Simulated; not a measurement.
# HfS2 (P-3m1): settings compared

One crystal, HfS2, is run at these levels: LDA, PBEsol; tasks: band structure.

All numbers are computed with an electronic-structure code; they aren't measurements. Logs are shortened: lines on timing, memory, paths and dates and some standing lists are left out, and cuts for length are marked.

**The experiment to reproduce.**

From “Stress-Tuned Optical Transitions in Layered 1T-MX2 (M=Hf, Zr, Sn; X=S, Se) Crystals”, 2022, pmc:9565717, for a bulk crystal of HfS2: band gap 1.96 eV (indirect).

How close the calculation comes is told below.

**1. The crystal as given**

The structure is trigonal, space group P-3m1 (No. 164). The conventional cell has a = 3.640 Å, b = 3.640 Å, c = 6.056 Å, α = 90.00°, β = 90.00°, γ = 120.00°. Hf (site symmetry -3m) has 6 S at 2.54 Å as nearest neighbours. S (site symmetry 3m) is surrounded by 3 Hf at 2.54 Å.

The cell is a database's computed one.

**2. Band structure, LDA**

input.yaml reads:

```yaml
crystal:
  lattice:
    - [3.63966418, 0.0, 0.0]
    - [-1.81983209, 3.1520416411, 0.0]
    - [0.0, 0.0, 6.05556247]
  atoms:
    - { symbol: Hf, position: [0.0, 0.0, 0.0] }
    - { symbol: S, position: [0.3333333333, 0.6666666667, 0.23604795] }
    - { symbol: S, position: [0.6666666667, 0.3333333333, 0.76395205] }
kpoints:
  mp_grid: { grid: [8, 8, 5] }
  band_path:
    path:
      - [0.0, 0.0, 0.0]
      - [0.5, 0.0, 0.0]
      - [0.3333333333, 0.3333333333, 0.0]
      - [0.0, 0.0, 0.0]
      - [0.0, 0.0, 0.5]
      - [0.5, 0.0, 0.5]
      - [0.3333333333, 0.3333333333, 0.5]
      - [0.0, 0.0, 0.5]
    npoints: 8
scf:
  occupations: { method: fermi_dirac, width: 0.05 }
hamiltonian:
  xc: lda
  pseudopotentials: { kind: all_electron, lapw: { basis_error: 0.002 } }
output:
  forces: true
  stress: true
  eigenvalues: true
```

Potentials or basis: all-electron LAPW, scalar-relativistic.

Command:

```console
> dft run input.yaml --threads 2 --pin off --max-ram 6144MiB --backend cpu --events-out ev --progress --plain --runs-dir out
```

Standard output:

```text
Warning: RAYON_NUM_THREADS=2 ignored (pool sized by the plan → 2); use --threads N
LAPW: plane waves up to 7.839 Å⁻¹, error target 2.0e-3 eV per atom; small_component_spin mean_spin; S in spheres of 1.079 Å, 14 of its electrons in bands, Dirac shells []; Hf in spheres of 1.462 Å, 36 of its electrons in bands, Dirac shells [] (how accurate: hamiltonian.pseudopotentials.lapw.basis_error, Limitations)
Engine: dft, aarch64-unknown-linux-gnu
Pseudopotentials: kind: all_electron
Pseudopotential: Hf, LAPW, valence charge 36, lapw/all_electron/scalar/gaussian/Hf, Koelling and Harmon's equation, gaussian nucleus
Pseudopotential: S, LAPW, valence charge 14, lapw/all_electron/scalar/gaussian/S, Koelling and Harmon's equation, gaussian nucleus
Functional definition: SPW92
  exchange = slater_x
  correlation = pw_c
Crystal: 3 atoms, lattice volume = 69.472 Å³
Basis set: ecut = 234.15084600303777 eV, 573 PW (Γ), exchange–correlation at level 2
Bands: 39, of which v1, the nominal top of the filled ones, is band 32 counted from 1 (31 counted from 0)
Symmetry: 12 space group operations
Space group: P-3m1 (ITA 164), of the structure as read, at distance tolerance 4.1e-5 Å
k-points: 40 of 320
Non-local potential: Hf, projectors of the file, none
Non-local potential: S, projectors of the file, none
Initial density: superposition of atomic densities (chi_scale 0.1, normalization cell, long waves kept (reshape's long-wave potential 0.18 eV rms))
Initial wavefunctions: plane waves of lowest kinetic energy (no species holds an atomic orbital)
Functional: x = slater, c = lda
iter 1 solved again at ethr=3.48e-3 eV; its pass at ethr=1.00e-1 eV (dr2=2.23e0 eV) is discarded
SCF iter   1: F=—  HF=-431671.967117 eV  |F-HF|=—  |Δ(HF+E_count)|=         —  Δρ=4.65e-2  dr2=2.23e0  ethr=3.48e-3  ⟨swp⟩=2.0  Hψ=10374  notcnv=0
preconditioner: auto → Resta (q_TF=auto, 2.691 Å⁻¹)  ε∞=3.6  [insulator: Δε(μ)=2.025 eV  Ē_g=16.424 eV  σ=0.050 eV  W_gap=1.00  n_scr=22 (ndim 8)  ℏωp=26.7 eV  f_vac=0.175  D(μ)=0.00/eV (n_scr^D=0)  ε∞_Penn≈3.6]
SCF iter   2: F=—  HF=-431671.166396 eV  |F-HF|=—  |Δ(HF+E_count)|=   8.01e-1  Δρ=1.73e-2  dr2=3.20e-1  ethr=3.48e-3  ⟨swp⟩=3.0  Hψ=4755  notcnv=0
SCF iter   3: F=—  HF=-431671.091668 eV  |F-HF|=—  |Δ(HF+E_count)|=   7.47e-2  Δρ=1.09e-2  dr2=1.10e-1  ethr=5.00e-4  ⟨swp⟩=2.4  Hψ=4700  notcnv=0
SCF iter   4: F=—  HF=-431671.063928 eV  |F-HF|=—  |Δ(HF+E_count)|=         —  Δρ=3.75e-3  dr2=1.17e-2  ethr=1.71e-4  ⟨swp⟩=2.0  Hψ=4675  notcnv=0
the basis was enlarged: its passes take 183.1 KiB over the memory plan, 2 of 2 planned eigensolver slots
SCF iter   5: F=—  HF=-431671.056823 eV  |F-HF|=—  |Δ(HF+E_count)|=   7.10e-3  Δρ=1.22e-3  dr2=1.20e-3  ethr=1.82e-5  ⟨swp⟩=2.0  Hψ=4400  notcnv=0
iter 6 solved again at ethr=1.39e-7 eV; its pass at ethr=1.87e-6 eV (dr2=8.93e-5 eV) is discarded
SCF iter   6: F=—  HF=-431671.056919 eV  |F-HF|=—  |Δ(HF+E_count)|=   9.63e-5  Δρ=3.37e-4  dr2=8.91e-5  ethr=1.39e-7  ⟨swp⟩=2.0  Hψ=7560  notcnv=0
SCF iter   7: F=—  HF=-431671.056960 eV  |F-HF|=—  |Δ(HF+E_count)|=   4.06e-5  Δρ=6.75e-5  dr2=4.82e-6  ethr=1.39e-7  ⟨swp⟩=2.0  Hψ=4401  notcnv=0
SCF iter   8: F=—  HF=-431671.056963 eV  |F-HF|=—  |Δ(HF+E_count)|=   2.86e-6  Δρ=1.86e-5  dr2=3.54e-7  ethr=7.53e-9  ⟨swp⟩=3.0  Hψ=4519  notcnv=0
SCF iter   9: F=-431671.056963 eV  HF=-431671.056963 eV  |F-HF|=5.41e-9  |Δ(HF+E_count)|=   2.25e-7  Δρ=5.09e-6  dr2=2.72e-8  ethr=5.53e-10  ⟨swp⟩=3.0  Hψ=4499  notcnv=0
SCF 1 converged in 9 iterations: F = -431671.056963 eV  dr2 = 2.72e-8
NSCF: frozen V_eff on 57 k-points
SCF converged after 9 iterations
Free energy (F): -431671.056963 eV
Harris-Foulkes:  -431671.056963 eV  (|F-HF|=5.41e-9)
Internal energy: -431671.056961 eV  (E = F + TS)
E sigma→0 (E₀):  -431671.056962 eV
Entropy (-TS):   -0.000002 eV (-0.001 meV/atom)
Fermi energy:    9.309167 eV
--- Per-component energies (eV) ---
  E_band       = -4601.975934
  E_kinetic    = 477824.000958
  E_xc         = -9497.751251
  E_electrostatic = -899997.306668  (all electrons and nuclei)
  E_smearing   = -0.000002  (= −TS)
  E_closure    = 0.000000  (closes the sum)
  E_atoms      = -431648.878735  (free atoms, spherical and without spin; not in F)
  Σ components = -431671.056963   (vs F -431671.056963, Δ=0.00e0)
  Basis errors (estimates in eV, not in F): energy 8.3e-4 per atom: plane waves 7.9e-4 (4.7e-4 summed), levels above the bands 3.4e-68, relativity 6.6e-9, radial functions 4.2e-5, core shells 1.4e-6; eigenvalues (radial functions only) 4.3e-6; not estimated: angular momenta, meshes, grids; target (lapw.basis_error) 2.0e-3; muffin-tin radii S 1.079 Å, Hf 1.462 Å
--- Forces (eV/Å), atoms counted from 1 ---
  atom   1  Hf     0.00000000     0.00000000     0.00000000
  atom   2  S      0.00000000     0.00000000    -0.20630667
  atom   3  S      0.00000000    -0.00000000     0.20630667
  max |Σ_I F_I| component: 1.39e-17 eV/Å
--- Stress (GPa, compression-positive) ---
       -4.449971       0.000000      -0.000000
        0.000000      -4.449971       0.000000
        0.000000       0.000000      -2.730425
  P = ⅓ Tr σ = -3.8768 GPa (-38.768 kbar)
--- Band table (eV; the first three rows and the last of 40) ---
  k-point 0: bands = ["-194.6198", "-194.6198", "-192.2546", "-192.2544", "-192.2544", "-192.2286", "-192.2286", "-140.3126", "-140.3126", "-140.3126", "-140.3126", "-140.3095", "-140.3095", "-53.1601", "-21.8532", "-21.7462", "-21.7462", "-4.2055", "-3.3289", "-3.1833", "-3.1630", "-3.1630", "-3.1549", "-3.1549", "-3.1423", "-2.3528", "4.1548", "5.9913", "5.9913", "8.7256", "8.7614", "8.7614", "10.6404", "10.6404", "11.3067", "13.9706", "14.2745", "14.2745", "14.5101"]
  k-point 1: bands = ["-194.6198", "-194.6198", "-192.2546", "-192.2544", "-192.2544", "-192.2286", "-192.2286", "-140.3126", "-140.3126", "-140.3126", "-140.3126", "-140.3095", "-140.3095", "-53.1601", "-21.8533", "-21.7462", "-21.7462", "-4.1550", "-3.3405", "-3.1833", "-3.1630", "-3.1630", "-3.1549", "-3.1549", "-3.1423", "-2.4364", "4.4114", "6.0002", "6.0002", "8.1771", "8.7293", "8.7293", "10.6299", "10.6299", "11.4452", "14.3811", "14.3811", "14.4404", "14.6713"]
  k-point 2: bands = ["-194.6198", "-194.6198", "-192.2546", "-192.2544", "-192.2544", "-192.2286", "-192.2286", "-140.3126", "-140.3126", "-140.3126", "-140.3126", "-140.3095", "-140.3095", "-53.1601", "-21.8534", "-21.7462", "-21.7462", "-4.0594", "-3.3689", "-3.1833", "-3.1630", "-3.1630", "-3.1549", "-3.1549", "-3.1423", "-2.5729", "4.9595", "6.0149", "6.0149", "7.2875", "8.6783", "8.6783", "10.6128", "10.6128", "11.5537", "14.5661", "14.5661", "14.8051", "15.6291"]
  k-point 39: bands = ["-194.6198", "-194.6198", "-192.2546", "-192.2544", "-192.2544", "-192.2286", "-192.2286", "-140.3126", "-140.3126", "-140.3126", "-140.3126", "-140.3095", "-140.3095", "-53.1531", "-21.9034", "-21.8509", "-21.8116", "-3.2578", "-3.2244", "-3.1717", "-3.1679", "-3.1646", "-3.1607", "-3.1469", "-2.6617", "-2.4513", "4.5757", "5.1937", "5.6495", "6.5850", "6.9149", "7.2509", "11.1261", "12.1175", "12.3461", "14.3706", "15.3260", "16.3162", "16.8154"]
```

Wall time 16 s (2 threads of Arm Neoverse V1, shared host); peak memory 0.38 GiB.

What came out:

| Item | Value |
| --- | --- |
| Free energy | -431671.0570 eV |
| Pressure | -3.9 GPa |
| Largest force | 0.206 eV/Å |
| Band gap on the k mesh | 1.04 eV, indirect (least direct gap 1.76 eV) |
| Band gap along the path | 1.02 eV, indirect (least direct gap 1.82 eV) |

Forces on the atoms (eV/Å):
```
Hf   0.000  0.000  0.000
S    0.000  0.000 -0.206
S    0.000  0.000  0.206
```

Levels at the corners of the path, in eV from the valence-band top:
```csv
point,band 30,band 31,band 32,band 33,band 34,band 35
Γ,-0.06,-0.03,-0.03,1.85,1.85,2.52
M,-2.45,-1.78,-1.24,1.17,3.88,3.88
K,-2.06,-2.06,-1.64,2.44,3.60,3.60
Γ,-0.06,-0.03,-0.03,1.85,1.85,2.52
A,-1.68,-0.12,-0.12,1.82,1.82,2.78
L,-2.33,-1.06,-0.90,1.02,3.87,3.92
H,-2.07,-1.78,-1.78,2.60,3.29,3.29
A,-1.68,-0.12,-0.12,1.82,1.82,2.78
```

Caveat: spin-orbit coupling is left out, which moves the levels of the heavy elements.

**3. Band structure, PBEsol**

input.yaml, as its differences from that of step 2:

```diff
@@ -25,3 +25,3 @@
 hamiltonian:
-  xc: lda
+  xc: pbesol
   pseudopotentials: { kind: all_electron, lapw: { basis_error: 0.002 } }
```

Potentials or basis: all-electron LAPW, scalar-relativistic.

Command:

```console
> dft run input.yaml --threads 2 --pin off --max-ram 6144MiB --backend cpu --events-out ev --progress --plain --runs-dir out
```

Standard output:

```text
Warning: RAYON_NUM_THREADS=2 ignored (pool sized by the plan → 2); use --threads N
LAPW: plane waves up to 7.831 Å⁻¹, error target 2.0e-3 eV per atom; small_component_spin mean_spin; S in spheres of 1.078 Å, 14 of its electrons in bands, Dirac shells []; Hf in spheres of 1.463 Å, 36 of its electrons in bands, Dirac shells [] (how accurate: hamiltonian.pseudopotentials.lapw.basis_error, Limitations)
[... 4 set-up lines as earlier in the session ...]
Functional definition: PBEsol
  exchange = pbesol_x
  correlation = pbesol_c
Crystal: 3 atoms, lattice volume = 69.472 Å³
Basis set: ecut = 233.66687193105744 eV, 549 PW (Γ), exchange–correlation at level 2
Bands: 39, of which v1, the nominal top of the filled ones, is band 32 counted from 1 (31 counted from 0)
[... 2 set-up lines as earlier in the session ...]
k-points: 40 of 320
[... 4 set-up lines as earlier in the session ...]
Functional: x = pbesol(κ = 0.804, μ = 0.12345679012345678), c = pbesol(β = 0.046)
iter 1 solved again at ethr=3.32e-3 eV; its pass at ethr=1.00e-1 eV (dr2=2.12e0 eV) is discarded
SCF iter   1: F=—  HF=-431823.553410 eV  |F-HF|=—  |Δ(HF+E_count)|=         —  Δρ=4.55e-2  dr2=2.12e0  ethr=3.32e-3  ⟨swp⟩=2.0  Hψ=10388  notcnv=0
preconditioner: auto → Resta (q_TF=auto, 2.691 Å⁻¹)  ε∞=3.6  [insulator: Δε(μ)=2.045 eV  Ē_g=16.449 eV  σ=0.050 eV  W_gap=1.00  n_scr=22 (ndim 8)  ℏωp=26.7 eV  f_vac=0.178  D(μ)=0.00/eV (n_scr^D=0)  ε∞_Penn≈3.6]
SCF iter   2: F=—  HF=-431822.798283 eV  |F-HF|=—  |Δ(HF+E_count)|=   7.55e-1  Δρ=1.74e-2  dr2=3.24e-1  ethr=3.32e-3  ⟨swp⟩=3.0  Hψ=4752  notcnv=0
SCF iter   3: F=—  HF=-431822.735085 eV  |F-HF|=—  |Δ(HF+E_count)|=   6.32e-2  Δρ=1.08e-2  dr2=1.07e-1  ethr=5.07e-4  ⟨swp⟩=2.4  Hψ=4700  notcnv=0
SCF iter   4: F=—  HF=-431822.715170 eV  |F-HF|=—  |Δ(HF+E_count)|=         —  Δρ=3.83e-3  dr2=1.23e-2  ethr=1.68e-4  ⟨swp⟩=2.0  Hψ=4674  notcnv=0
the basis was enlarged: its passes take 185.3 KiB over the memory plan, 2 of 2 planned eigensolver slots
SCF iter   5: F=—  HF=-431822.710026 eV  |F-HF|=—  |Δ(HF+E_count)|=   5.14e-3  Δρ=1.29e-3  dr2=1.40e-3  ethr=1.92e-5  ⟨swp⟩=2.0  Hψ=4401  notcnv=0
iter 6 solved again at ethr=1.74e-7 eV; its pass at ethr=2.19e-6 eV (dr2=1.12e-4 eV) is discarded
SCF iter   6: F=—  HF=-431822.710754 eV  |F-HF|=—  |Δ(HF+E_count)|=   7.28e-4  Δρ=3.73e-4  dr2=1.12e-4  ethr=1.74e-7  ⟨swp⟩=2.0  Hψ=7573  notcnv=0
SCF iter   7: F=—  HF=-431822.710935 eV  |F-HF|=—  |Δ(HF+E_count)|=   1.82e-4  Δρ=8.30e-5  dr2=8.80e-6  ethr=1.74e-7  ⟨swp⟩=3.0  Hψ=4620  notcnv=0
SCF iter   8: F=—  HF=-431822.710954 eV  |F-HF|=—  |Δ(HF+E_count)|=   1.86e-5  Δρ=2.33e-5  dr2=5.98e-7  ethr=1.37e-8  ⟨swp⟩=3.0  Hψ=4716  notcnv=0
SCF iter   9: F=-431822.710956 eV  HF=-431822.710956 eV  |F-HF|=7.26e-8  |Δ(HF+E_count)|=   1.63e-6  Δρ=6.61e-6  dr2=4.99e-8  ethr=9.34e-10  ⟨swp⟩=3.0  Hψ=4691  notcnv=0
SCF 1 converged in 9 iterations: F = -431822.710956 eV  dr2 = 4.99e-8
NSCF: frozen V_eff on 57 k-points
SCF converged after 9 iterations
Free energy (F): -431822.710956 eV
Harris-Foulkes:  -431822.710956 eV  (|F-HF|=7.26e-8)
Internal energy: -431822.710955 eV  (E = F + TS)
E sigma→0 (E₀):  -431822.710955 eV
Entropy (-TS):   -0.000001 eV (-0.000 meV/atom)
Fermi energy:    9.492181 eV
--- Per-component energies (eV) ---
  E_band       = -4594.217439
  E_kinetic    = 478086.113478
  E_xc         = -9651.523514
  E_electrostatic = -900257.300919  (all electrons and nuclei)
  E_smearing   = -0.000001  (= −TS)
  E_closure    = 0.000000  (closes the sum)
  E_atoms      = -431801.364834  (free atoms, spherical and without spin; not in F)
  Σ components = -431822.710956   (vs F -431822.710956, Δ=0.00e0)
  Basis errors (estimates in eV, not in F): energy 9.2e-4 per atom: plane waves 8.5e-4 (5.0e-4 summed), levels above the bands 1.6e-68, relativity 5.5e-8, radial functions 7.0e-5, core shells 1.3e-6; eigenvalues (radial functions only) 4.3e-6; not estimated: angular momenta, meshes, grids; target (lapw.basis_error) 2.0e-3; muffin-tin radii S 1.078 Å, Hf 1.463 Å
--- Forces (eV/Å), atoms counted from 1 ---
  atom   1  Hf    -0.00000000     0.00000000     0.00000000
  atom   2  S      0.00000000     0.00000000    -0.01054618
  atom   3  S     -0.00000000    -0.00000000     0.01054618
  max |Σ_I F_I| component: 4.76e-31 eV/Å
--- Stress (GPa, compression-positive) ---
       -1.995516       0.000000       0.000000
        0.000000      -1.995516       0.000000
        0.000000       0.000000      -0.320642
  P = ⅓ Tr σ = -1.4372 GPa (-14.372 kbar)
--- Band table (eV; the first three rows and the last of 40) ---
  k-point 0: bands = ["-195.0537", "-195.0537", "-192.2503", "-192.2496", "-192.2496", "-192.2235", "-192.2235", "-140.1042", "-140.1042", "-140.1042", "-140.1042", "-140.1013", "-140.1013", "-52.9806", "-21.6722", "-21.5588", "-21.5588", "-4.0806", "-3.1268", "-2.9599", "-2.9399", "-2.9399", "-2.9322", "-2.9322", "-2.9181", "-2.2128", "4.3236", "6.1507", "6.1507", "8.8748", "8.9075", "8.9075", "10.8764", "10.8764", "11.5540", "14.2608", "14.4773", "14.4773", "14.6736"]
  k-point 1: bands = ["-195.0537", "-195.0537", "-192.2503", "-192.2496", "-192.2496", "-192.2235", "-192.2235", "-140.1042", "-140.1042", "-140.1042", "-140.1042", "-140.1013", "-140.1013", "-52.9806", "-21.6723", "-21.5588", "-21.5588", "-4.0309", "-3.1412", "-2.9600", "-2.9399", "-2.9399", "-2.9322", "-2.9322", "-2.9181", "-2.2917", "4.5760", "6.1596", "6.1596", "8.3425", "8.8760", "8.8760", "10.8659", "10.8659", "11.6869", "14.5826", "14.5826", "14.6731", "14.8784"]
  k-point 2: bands = ["-195.0537", "-195.0537", "-192.2503", "-192.2496", "-192.2496", "-192.2235", "-192.2235", "-140.1042", "-140.1042", "-140.1042", "-140.1042", "-140.1013", "-140.1013", "-52.9806", "-21.6723", "-21.5588", "-21.5588", "-3.9372", "-3.1758", "-2.9600", "-2.9399", "-2.9399", "-2.9322", "-2.9322", "-2.9181", "-2.4186", "5.1119", "6.1741", "6.1741", "7.4746", "8.8258", "8.8258", "10.8487", "10.8487", "11.7941", "14.7653", "14.7653", "14.9568", "15.8838"]
  k-point 39: bands = ["-195.0537", "-195.0537", "-192.2503", "-192.2496", "-192.2496", "-192.2235", "-192.2235", "-140.1042", "-140.1042", "-140.1042", "-140.1042", "-140.1013", "-140.1013", "-52.9736", "-21.7162", "-21.6636", "-21.6304", "-3.0515", "-3.0182", "-2.9486", "-2.9439", "-2.9419", "-2.9380", "-2.9232", "-2.5229", "-2.3150", "4.7344", "5.3440", "5.8050", "6.7398", "7.0698", "7.3986", "11.3603", "12.3619", "12.5935", "14.5892", "15.5482", "16.5661", "17.0611"]
```

It took 16 s on 2 threads of Arm Neoverse V1, shared host; peak memory 0.38 GiB.

What came out:

```
Free energy             : -431822.7110 eV
Pressure                : -1.4 GPa
Largest force           : 0.011 eV/Å
Band gap on the k mesh  : 1.11 eV, indirect (least direct gap 1.84 eV)
Band gap along the path : 1.09 eV, indirect (least direct gap 1.90 eV)
```

Forces on the atoms (eV/Å):
```
Hf   0.000  0.000  0.000
S    0.000  0.000 -0.011
S    0.000  0.000  0.011
```

Levels at the corners of the path, in eV from the valence-band top:
| point | band 29 | band 30 | band 31 | band 32 | band 33 | band 34 | band 35 | band 36 |
| --- | --- | --- | --- | --- | --- | --- | --- | --- |
| Γ | -2.78 | -0.06 | -0.03 | -0.03 | 1.94 | 1.94 | 2.62 | 5.33 |
| M | -2.47 | -2.43 | -1.77 | -1.25 | 1.24 | 3.99 | 3.99 | 6.26 |
| K | -3.51 | -2.06 | -2.06 | -1.65 | 2.53 | 3.68 | 3.68 | 5.66 |
| Γ | -2.78 | -0.06 | -0.03 | -0.03 | 1.94 | 1.94 | 2.62 | 5.33 |
| A | -2.76 | -1.63 | -0.12 | -0.12 | 1.91 | 1.91 | 2.87 | 5.86 |
| L | -2.58 | -2.31 | -1.07 | -0.91 | 1.09 | 3.98 | 4.03 | 5.69 |
| H | -3.66 | -2.06 | -1.78 | -1.78 | 2.70 | 3.38 | 3.38 | 6.17 |
| A | -2.76 | -1.63 | -0.12 | -0.12 | 1.91 | 1.91 | 2.87 | 5.86 |

Caveat: spin-orbit coupling is left out, which moves the levels of the heavy elements; this functional lacks dispersion, which binds the layers, so the pressure and a relaxed spacing across them are unreliable.

**4. Against experiment**

Step 2. Measured gap of HfS2: 1.96 eV (indirect; quoted in “Stress-Tuned Optical Transitions in Layered 1T-MX2 (M=Hf, Zr, Sn; X=S, Se) Crystals”, 2022, pmc:9565717). This calculation gives 1.02 eV (-0.94 eV). Spin-orbit coupling on Hf is left out. The value is that of LDA, without temperature or zero-point motion. Semilocal functionals fall short of measured gaps as a rule. The cell is a database's relaxed one, not the measured one, which moves gaps too.

Step 3. Against the measured gap of HfS2, 1.96 eV (indirect; quoted in “Stress-Tuned Optical Transitions in Layered 1T-MX2 (M=Hf, Zr, Sn; X=S, Se) Crystals”, 2022, pmc:9565717), the calculated 1.09 eV is off by -0.87 eV. Spin-orbit coupling on Hf is left out. The value is that of PBEsol, without temperature or zero-point motion. Semilocal functionals fall short of measured gaps as a rule. The cell is a database's relaxed one, not the measured one, which moves gaps too.
